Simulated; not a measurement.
A run on NbAs$_{2}$ that went wrong

The input below was meant for crystalline NbAs$_{2}$, with r2SCAN, plane waves and PAW.

```yaml
crystal:
  lattice:
    - [4.6785, -1.69115, 0.0]
    - [4.6785, 1.69115, 0.0]
    - [-3.83223, 0.0, 6.78449]
  atoms:
    - { symbol: Nb, position: [0.8444, 0.8444, 0.3044] }
    - { symbol: Nb, position: [0.1556, 0.1556, 0.6956] }
    - { symbol: As, position: [0.0729, 0.2069, 0.0257] }
    - { symbol: As, position: [0.7931, 0.9271, 0.9743] }
    - { symbol: As, position: [0.6068, 0.5828, 0.3928] }
    - { symbol: As, position: [0.4172, 0.3932, 0.6072] }
basis:
  ecutwfc: 500
kpoints:
  mp_grid: { grid: [12, 12, 6] }
hamiltonian:
  xc: r2scan
scf:
  occupations: { method: gaussian, width: 0.1 }
  max_iter: 12
  convergence: { dr2_threshold: "1e-19 eV" }
output:
  forces: true
  stress: true
  eigenvalues: true
```

Command:

```bash
dft run input.yaml --threads 1 --pin off --max-ram 2560MiB --backend cpu --events-out ev --progress --plain --runs-dir out
```

From the log (HF is the Harris–Foulkes energy, dr2 the density residual in eV):

```text
Pseudopotential: Nb, paw, valence charge 13, recommended cutoff 500 eV (meta_gga)
Pseudopotential: As, paw, valence charge 15, recommended cutoff 500 eV (meta_gga)
Crystal: 6 atoms, lattice volume = 107.358 Å³
Basis set: ecut = 500 eV, 2703 PW (Γ), exchange–correlation on 160×160×240 points (64 copies of the dense FFT grid, shifted against one another)
Bands: 52, of which v1, the nominal top of the filled ones, is band 43 counted from 1 (42 counted from 0)
Symmetry: 2 space group operations
Space group: C2 (ITA 5), of the structure as read, at distance tolerance 4.8e-5 Å
k-points: 242 of 864 (time reversal used)
PAW frozen core: Nb, regenerated for the run's functional (the file was generated under x = pbe(κ = 0.804, μ = 0.2195), c = pbe(β = 0.0667))
PAW frozen core: As, regenerated for the run's functional (the file was generated under x = pbe(κ = 0.804, μ = 0.2195), c = pbe(β = 0.0667))
Initial density: superposition of atomic densities, corrected by the library's trained network
SCF iter   1: HF=-28588.905428 eV  Δρ=1.24e-2  dr2=3.10e-1  dr2_τ=4.34e-2
SCF iter   2: HF=-28588.936485 eV  Δρ=5.12e-3  dr2=2.38e-2  dr2_τ=6.88e-3
SCF iter   3: HF=-28588.942312 eV  Δρ=2.56e-3  dr2=4.60e-3  dr2_τ=1.81e-4
SCF iter   4: HF=-28588.944579 eV  Δρ=7.71e-4  dr2=5.93e-4  dr2_τ=2.60e-5
   ...
SCF iter  10: HF=-28588.944801 eV  Δρ=5.25e-7  dr2=4.65e-10  dr2_τ=8.90e-12
SCF iter  11: HF=-28588.944801 eV  Δρ=1.30e-7  dr2=3.33e-11  dr2_τ=9.23e-13
SCF iter  12: HF=-28588.944801 eV  Δρ=2.98e-8  dr2=1.85e-12  dr2_τ=2.94e-14
Error: did not converge after 12 iterations: dr2 = 1.85e-12 (threshold 1.00e-19), under the density mixer `msr1`, which `scf.mixing.algorithm: auto` chose by the deck's other keys (type `scf.mixing.algorithm: msr1` to keep it); raise `scf.max_iter`, which need not help a stalled SCF …
```

Problem. Name the fault and the cure.

Solution. The fault is an SCF threshold too tight for the iterations allowed. The residual can't fall so far within the iterations allowed. The cure is the default threshold.

Fix:

```diff
 scf:
-  max_iter: 12
-  convergence: { dr2_threshold: "1e-19 eV" }
```

With the mended input the run converges and gives a pressure of 3.38 GPa, no gap.

Time of the mended run: 3.1 min on 1 thread of Intel(R) Xeon(R) Platinum 8375C CPU @ 2.90GHz (Ice Lake) (shared host), peak memory 1.6 GiB.